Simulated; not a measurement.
**Calculated with an electronic-structure code: ScAlCO, settings compared**

Run with:

```bash
dft run input.yaml --threads 1 --pin off --max-ram 2560MiB --backend cpu --events-out ev --progress --plain --runs-dir out
```

The input file (plane waves):

```yaml
crystal:
  lattice:
    - [1.619383, 2.804847, 0.0]
    - [-1.619383, 2.804847, 0.0]
    - [0.0, -1.869898, 9.973588]
  atoms:
    - { symbol: Sc, position: [0.0, 0.0, 0.0] }
    - { symbol: Sc, position: [0.5, 0.5, 0.5] }
    - { symbol: Al, position: [0.73919, 0.73919, 0.21757] }
    - { symbol: Al, position: [0.26081, 0.26081, 0.78243] }
    - { symbol: O, position: [0.19972, 0.19972, 0.59916] }
    - { symbol: O, position: [0.80028, 0.80028, 0.40084] }
    - { symbol: C, position: [0.61816, 0.61816, 0.85448] }
    - { symbol: C, position: [0.38184, 0.38184, 0.14552] }
  symmetry: { tolerance: 0.0003 }
kpoints:
  mp_grid: { grid: [6, 6, 6], shift: [0, 0, 0] }
magnetization:
  spin_polarized: false
scf:
  occupations: { method: fermi_dirac }
hamiltonian:
  pseudopotentials: { kind: paw }
  xc: pbe
basis:
  ecutwfc: 420
output:
  forces: true
  stress: true
  eigenvalues: true
relax:
  max_steps: 40
  cell: {}
```

Origin of the cell: a database entry, scaled a little.

The smearing width isn't typed, so it takes its default of 0.1 eV.

Output of this run (shortened):

```
SCF iter   1: F=—  HF=-6991.894425 eV  Δρ=2.55e-3  dr2=6.89e-3
SCF iter   2: F=—  HF=-6991.893266 eV  Δρ=1.24e-3  dr2=8.73e-4
SCF iter   3: F=—  HF=-6991.893405 eV  Δρ=5.24e-4  dr2=2.20e-4
SCF iter   4: F=—  HF=-6991.893440 eV  Δρ=8.96e-5  dr2=7.85e-6
SCF iter   5: F=—  HF=-6991.893330 eV  Δρ=2.19e-5  dr2=4.85e-7
SCF iter   6: F=-6991.893330 eV  HF=-6991.893330 eV  Δρ=1.08e-5  dr2=9.58e-8
relax step   1: F+E_penalty+E_count = -6991.893330 eV  Δ(F+E_penalty+E_count) = +0.000e0 eV  max|allowed force component| = 1.903e-1 eV/Å  Δτ_max = 0.0000 Å  P = +7.365 GPa  Ω = 90.602 Å³  (6 […]
relax step   2: F+E_penalty+E_count = -6991.961298 eV  Δ(F+E_penalty+E_count) = -6.797e-2 eV  max|allowed force component| = 1.732e-1 eV/Å  Δτ_max = 0.0124 Å  P = +1.671 GPa  Ω = 93.271 Å³  e […]
relax step   3: F+E_penalty+E_count = -6991.966745 eV  Δ(F+E_penalty+E_count) = -5.447e-3 eV  max|allowed force component| = 1.182e-1 eV/Å  Δτ_max = 0.0079 Å  P = +0.079 GPa  Ω = 94.093 Å³  e […]
relax step   4: F+E_penalty+E_count = -6991.967487 eV  Δ(F+E_penalty+E_count) = -7.424e-4 eV  max|allowed force component| = 3.064e-2 eV/Å  Δτ_max = 0.0081 Å  P = -0.058 GPa  Ω = 94.158 Å³  e […]
relax step   5: F+E_penalty+E_count = -6991.967765 eV  Δ(F+E_penalty+E_count) = -2.774e-4 eV  max|allowed force component| = 1.155e-2 eV/Å  Δτ_max = 0.0017 Å  P = -0.007 GPa  Ω = 94.138 Å³  e […]
relax step   6: F+E_penalty+E_count = -6991.967784 eV  Δ(F+E_penalty+E_count) = -1.928e-5 eV  max|allowed force component| = 1.903e-3 eV/Å  Δτ_max = 0.0003 Å  P = +0.003 GPa  Ω = 94.134 Å³  e […]
relax step   7: F+E_penalty+E_count = -6991.978371 eV  Δ(F+E_penalty+E_count) = -1.059e-2 eV  max|allowed force component| = 2.693e-3 eV/Å  Δτ_max = 0.0000 Å  P = +0.184 GPa  Ω = 94.134 Å³  stress off target by 1.87e-1 GPa […]
relax step   8: F+E_penalty+E_count = -6991.978194 eV  Δ(F+E_penalty+E_count) = +1.771e-4 eV  max|allowed force component| = 5.734e-4 eV/Å  Δτ_max = 0.0001 Å  P = +0.004 GPa  Ω = 94.232 Å³  e […]
relax step   9: F+E_penalty+E_count = -6991.978383 eV  Δ(F+E_penalty+E_count) = -1.897e-4 eV  max|allowed force component| = 5.077e-4 eV/Å  Δτ_max = 0.0000 Å  P = +0.006 GPa  Ω = 94.232 Å³  stress off target by 6.15e-3 GPa […]
SCF 9 converged in 6 iterations: F = -6991.978383 eV  dr2 = 6.24e-11
basis re-selected at this cell: Δ(F+E_penalty+E_count) = -1.897e-4 eV, ΔP = +0.001 GPa vs the last step (what re-selecting the basis moved, of the pressure what is left beyond the Pulay corre […]
SCF converged after 6 iterations
Free energy (F): -6991.978383 eV
Harris-Foulkes:  -6991.978383 eV  (|F-HF|=2.18e-11)
Internal energy: -6991.969307 eV  (E = F + TS)
E sigma→0 (E₀):  -6991.973845 eV
Entropy (-TS):   -0.009077 eV (-1.135 meV/atom)
Fermi energy:    10.686248 eV
--- Per-component energies (eV) ---
  E_band       = -260.466252
  E_kinetic    = 1107.600576
  E_local      = -2900.596282  (includes V_loc(G=0)·N_el)
  E_nonlocal   = 326.909099
  E_hartree    = 1079.453057
  E_xc         = -538.880957
  E_vxc        = -633.077715  (∫ρ·V_xc dr)
  E_paw        = -3357.993089  (= ΣΔE_a)
  E_vpaw       = -320.212950  (= ΣTr[D̂ρ^β])
  E_aug_tail   = 0.005009  (compensation charges beyond the density's cutoff)
  E_ewald      = -2708.466720
  E_smearing   = -0.009077  (= −TS)
  Σ components = -6991.978383   (vs F -6991.978383, Δ=0.00e0)
--- Forces (eV/Å), atoms counted from 1 ---
  atom   1  Sc    -0.000000     0.000000     0.000000
  atom   2  Sc     0.000000    -0.000000     0.000000
  atom   3  Al     0.000000     0.000000    -0.000508
  atom   4  Al     0.000000    -0.000000     0.000508
  atom   5  O     -0.000000     0.000000     0.000438
  atom   6  O     -0.000000    -0.000000    -0.000438
  atom   7  C      0.000000     0.000000    -0.000352
  atom   8  C      0.000000    -0.000000     0.000352
  max |Σ_I F_I| component: 4.63e-17 eV/Å
--- Stress (GPa, compression-positive) ---
        0.006148       0.000000      -0.000000
        0.000000       0.006148      -0.000000
       -0.000000      -0.000000       0.004691
  P = ⅓ Tr σ = 0.0057 GPa (0.057 kbar)
--- Relaxed structure (7 steps of the walk, 7 accepted, 2 SCFs on fresh bases) ---
  F+E_penalty+E_count = -6991.978383 eV   max|allowed force component| = 5.077e-4 eV/Å   (the final SCF, on the basis selected at the relaxed cell)
  cell:  # Å, volume = 94.2317 Å³
    - [1.641957, 2.843954, 3.905e-17]
    - [-1.641957, 2.843954, 3.905e-17]
    - [0.0, -1.895969, 10.089805]
  atoms:
    - { symbol: Sc, position: [0.0, 0.0, 0.0] }
    - { symbol: Sc, position: [0.5, 0.5, 0.5] }
    - { symbol: Al, position: [0.738672, 0.738672, 0.216016] }
    - { symbol: Al, position: [0.261328, 0.261328, 0.783984] }
    - { symbol: O, position: [0.199939, 0.199939, 0.599817] }
    - { symbol: O, position: [0.800061, 0.800061, 0.400183] }
    - { symbol: C, position: [0.618513, 0.618513, 0.855540] }
    - { symbol: C, position: [0.381487, 0.381487, 0.144460] }
```

The same input was run again with these changes:

1. `hamiltonian.xc` pbe → lda
2. `scf.occupations.method` fermi_dirac → tetrahedron_uncorrected
3. `basis.ecutrho_ratio` default → 9
4. `kpoints.mp_grid.grid` [6, 6, 6] → [3, 3, 3]

```json
{"run": "base", "end": "converged", "SCF iterations": "52", "volume (Å³/atom)": "11.78", "max force component (eV/Å)": "0.001", "moment (μB)": "–", "ΔE(σ→0) (meV/atom)": "0"}
{"run": "1", "end": "converged", "SCF iterations": "50", "volume (Å³/atom)": "11.19", "max force component (eV/Å)": "0.000", "moment (μB)": "–", "ΔE(σ→0) (meV/atom)": "–"}
{"run": "2", "end": "converged", "SCF iterations": "55", "volume (Å³/atom)": "11.78", "max force component (eV/Å)": "0.000", "moment (μB)": "–", "ΔE(σ→0) (meV/atom)": "-0.22"}
{"run": "3", "end": "converged", "SCF iterations": "53", "volume (Å³/atom)": "11.78", "max force component (eV/Å)": "0.000", "moment (μB)": "–", "ΔE(σ→0) (meV/atom)": "0.00"}
{"run": "4", "end": "converged", "SCF iterations": "55", "volume (Å³/atom)": "11.81", "max force component (eV/Å)": "0.001", "moment (μB)": "–", "ΔE(σ→0) (meV/atom)": "52.14"}
```

Energies are compared only where functional, datasets, charge and starting cell are the same.

Not properties of the system: run 4 (too coarse or loose: `kpoints.mp_grid.grid` = [3, 3, 3]).

Caveats of the base run: the k mesh is coarse if the cell is a metal; the relaxation held the start's symmetry, so the end may be a saddle point.

Run 2: forces and stress under tetrahedra may miss the slope of the energy.

Time of the base run: 43 s on 1 thread of Arm Neoverse V2, on a shared host, peak memory 0.41 GiB, from the program's own first density.
